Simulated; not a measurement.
LiHg: levels along high-symmetry lines

```xyz
2
Lattice="3.2870 0.0000 0.0000 0.0000 3.2870 0.0000 0.0000 0.0000 3.2870" Properties=species:S:1:pos:R:3 pbc="T T T"
Li    0.0000    0.0000    0.0000
Hg    1.6435    1.6435    1.6435
```

Atoms are numbered in the order listed.

The conventional cell has a = 3.287 Å, b = 3.287 Å, c = 3.287 Å, α = 90.00°, β = 90.00°, γ = 90.00°. Li (atom 1) is surrounded by 8 Hg at 2.85 Å. Around Hg (atom 2) lie 8 Li at 2.85 Å.

The cell is COD entry 9008816, as deposited and not checked against the literature; nothing was relaxed.

No spin–orbit coupling, which matters for the heavy atoms here.

All numbers below come from DFT, PBE, all-electron LAPW, scalar-relativistic.

The runs use a Γ-centred 12×12×12 k mesh, Fermi–Dirac smearing of 0.05 eV, basis error target 0.25 meV/atom, no spin polarisation.

Points in fractions of the reciprocal vectors of this cell: Γ (0, 0, 0), X (0, 0.5, 0), M (0.5, 0.5, 0), R (0.5, 0.5, 0.5). The path joins them by straight lines in the order Γ–X–M–Γ–R–X–R–M; legs that retrace an earlier one aren't tabulated. Energies are in eV from the Fermi level.

(1) List the levels at Γ between -5 and 5 eV.

(2) List the levels at X between -5 and 5 eV.

(3) List the levels at M between -5 and 5 eV.

(4) What is the band gap?

Answers

(1) none.

(2) -4.64, -2.52.

(3) -1.83, -1.09 (×2).

(4) none: with an odd electron count and no spin polarisation the bands can't all be full, a metal in this set-up (spin order or a larger cell could open a gap).

Cost: the run behind this (2 atoms in its input) took 14 s of wall time on one thread of AMD EPYC 9R14 (Zen 4). Launch command: `dft run input.yaml --threads 1 --pin off --max-ram 2048MiB --backend cpu --events-out ev --progress --plain --runs-dir out`. The host was shared with other jobs. The program was a development build.
